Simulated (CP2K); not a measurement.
Here is a CP2K 2026.2 calculation.

Contents of co_scf.inp:

```
&GLOBAL
  PROJECT co_scf
  RUN_TYPE ENERGY_FORCE
  PRINT_LEVEL LOW
&END GLOBAL
&FORCE_EVAL
  METHOD QS
  STRESS_TENSOR ANALYTICAL
  &DFT
    BASIS_SET_FILE_NAME BASIS_MOLOPT_UZH
    POTENTIAL_FILE_NAME POTENTIAL_UZH
    UKS T
    MULTIPLICITY 9
    &MGRID
      CUTOFF 850
      REL_CUTOFF 60
      NGRIDS 4
    &END MGRID
    &QS
      METHOD GPW
      EPS_DEFAULT 1.0E-10
    &END QS
    &KPOINTS
      SCHEME MONKHORST-PACK 12 12 7
      GAMMA_CENTERED T
      SYMMETRY T
      SYMMETRY_BACKEND SPGLIB
    &END KPOINTS
    &SCF
      SCF_GUESS ATOMIC
      EPS_SCF 1.0E-6
      MAX_SCF 150
      ADDED_MOS 16 24
      CHOLESKY OFF
      EPS_EIGVAL 1.0E-7
      &DIAGONALIZATION ON
        ALGORITHM STANDARD
      &END DIAGONALIZATION
      &MIXING ON
        METHOD PULAY_MIXING
        ALPHA 0.4
        BETA 1.5
        NBUFFER 6
      &END MIXING
      &SMEAR ON
        METHOD FERMI_DIRAC
        ELECTRONIC_TEMPERATURE [K] 580.226
      &END SMEAR
    &END SCF
    &XC
      &XC_FUNCTIONAL PBE
      &END XC_FUNCTIONAL
    &END XC
    &PRINT
      &KPOINTS ON
      &END KPOINTS
      &MULLIKEN ON
      &END MULLIKEN
      &MO ON
        ENERGIES T
        OCCUPATION_NUMBERS T
        &EACH
          QS_SCF 0
        &END EACH
        ADD_LAST NUMERIC
      &END MO
      &LOWDIN ON
      &END LOWDIN
      &HIRSHFELD ON
        SHAPE_FUNCTION DENSITY
      &END HIRSHFELD
    &END PRINT
  &END DFT
  &SUBSYS
    &CELL
      ABC 2.4873648738 2.4873648738 4.0632895034
      ALPHA_BETA_GAMMA 90.0000000000 90.0000000000 119.9999999999
      PERIODIC XYZ
    &END CELL
    &COORD
      Co  -0.0000000001 1.4360807795 3.0073990298
      Co  1.2436824370 0.7180403897 1.0558904736
    &END COORD
    &KIND Co
      BASIS_SET TZVP-MOLOPT-PBE-GTH-q17
      POTENTIAL GTH-PBE-q17
      MAGNETIZATION 3.5
    &END KIND
    &PRINT
      &ATOMIC_COORDINATES ON
      &END ATOMIC_COORDINATES
      &CELL ON
      &END CELL
    &END PRINT
  &END SUBSYS
  &PRINT
    &FORCES ON
    &END FORCES
    &STRESS_TENSOR ON
    &END STRESS_TENSOR
  &END PRINT
&END FORCE_EVAL
```

Potentials or basis: POTENTIAL_UZH Co GTH-PBE-q17; TZVP-MOLOPT-PBE-GTH basis.

Launch:

```console
$ OMP_NUM_THREADS=1 cp2k.psmp -i co_scf.inp -o co_scf.out
```

Question: Predict the largest force.

Answer: 0.482 eV/Å.

Question: Predict the pressure.

Answer: 2.3 GPa.

Stress tensor (GPa, compression positive):
```
3.05 0.00 0.00
0.00 3.05 0.00
0.00 0.00 0.69
```

Caveat: the basis of atomic orbitals isn't converged, which shifts pressures, moduli and gaps.

A run of the PBE single point behind this (2 atoms in its input) took 4.4 min (wall time) on one thread of Intel Xeon Platinum 8488C (Sapphire Rapids). The host was shared, so the time is rough.
